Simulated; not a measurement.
BaO: elastic constants from stress and strain

```
CELL_PARAMETERS angstrom
0.00000 2.75000 2.75000
2.75000 0.00000 2.75000
2.75000 2.75000 0.00000
ATOMIC_POSITIONS crystal
Ba 0.00000 0.00000 0.00000
O 0.50000 0.50000 0.50000
```

Atom numbers follow the list: Ba1, O2.

The cell is COD entry 5910030, as deposited and not checked against the literature; nothing was relaxed. It differs from other determinations.

Spin–orbit coupling is left out, though it moves levels of the heavy atoms by tenths of an eV or more.

Computed with DFT, PBE, all-electron LAPW, scalar-relativistic.

The runs use a Γ-centred 8×8×8 k mesh, Fermi–Dirac smearing of 0.02 eV, basis error target 0.5 meV/atom, no spin polarisation.

The unstrained cell is at 3.03 GPa. Large strains and very small stresses are left out. Each strain is applied once, with fractional coordinates held (clamped ions), and σ below is the change of stress, positive in tension. One finite strain gives stress–strain coefficients at this pressure with an error of the order of the strain times third-order constants, a few per cent for each per cent of strain.

Estimate the stiffness probed by this change, and the stress that it gives: xy engineering shear strain of -3 %.

σxy = -1.03 GPa and γxy = 2εxy = -0.0300, so C44 (clamped ions) = σxy/γxy = 34 GPa.

With z strained by -2 % at fixed volume, the run gives σzz − σxx = -2.86 GPa and εzz − εxx = -0.0302. Which stiffness follows?

C11 − C12 = (σzz − σxx)/(εzz − εxx) = 95 GPa.

Estimate the stiffness probed by this change, and the stress that it gives: equal xy, yz and zx engineering shear strains of -1 %.

σxy = -0.33 GPa and γxy = 2εxy = -0.0100, so C44 (clamped ions) = σxy/γxy = 33 GPa.

With equal xy, yz and zx engineering shear strains of +1 %, the run gives σxy = 0.35 GPa and γxy = 2εxy = 0.0100. Which stiffness follows?

C44 (clamped ions) = σxy/γxy = 35 GPa.

Scaling the volume by 0.9900 and 1.0100 gives 3.88 GPa and 2.23 GPa. Combine this with the best C11 − C12 to estimate C11 and C12.

B = −ΔP/Δln V = 82.7 GPa = (C11 + 2 C12)/3; with C11 − C12 = 94.9 GPa, C11 = B + (2/3)(C11 − C12) = 146 GPa and C12 = B − (C11 − C12)/3 = 51 GPa.

Time and hardware: 7 timed runs behind this (inputs of 2 atoms) needed 9.9 to 22 s of wall time each (median 18 s), on one thread of various AMD EPYC and Intel Xeon processors (where recorded). Launch command of the longest: `dft run input.yaml --threads 1 --pin off --max-ram 3072MiB --backend cpu --events-out ev --progress --plain --runs-dir out`. Some hosts were shared, and the program was a development build.
